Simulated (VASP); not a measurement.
The system is Mg2Ge.

```
Ge Mg
1.0
     0.00000    3.18900    3.18900
     3.18900    0.00000    3.18900
     3.18900    3.18900    0.00000
Ge Mg
1 2
Direct
  0.00000 0.00000 0.00000
  0.75000 0.75000 0.75000
  0.25000 0.25000 0.25000
```

Base run:

* Program: VASP 6.6.1
* Functional: PBEsol
* Potentials or basis: VASP PAW PBE potentials, release 64 (Ge_d, Mg)
* Cutoff: 520 eV
* k mesh: 8 × 8 × 8
* Occupations: gaussian, width 0.02 eV
* Spin: no spin polarisation

Its results: band gap on the k mesh 0.09 eV, indirect (least direct gap 1.00 eV); pressure -0.4 GPa.

Q: The run is repeated on the same cell with these changes: functional from PBEsol to PBE. What comes out?

A: Band gap on the k mesh 0.14 eV, indirect (least direct gap 1.06 eV); pressure 0.9 GPa.

PBE binds less tightly than PBEsol, so the same cell stands under more pressure.

Caveats: the PAW data sets were made with another functional, which shifts forces and pressure a little (some runs).

Wall-clock times with 3 atoms in the input: PBEsol band structure, 53 s; PBE band structure, 54 s. They ran on one MPI rank of Intel Xeon 6975P-C (Granite Rapids). Launch command: `mpirun -np 1 vasp_std > vasp.out`. The times give a sense of scale, and aren't a controlled comparison. The hosts were shared with other jobs.
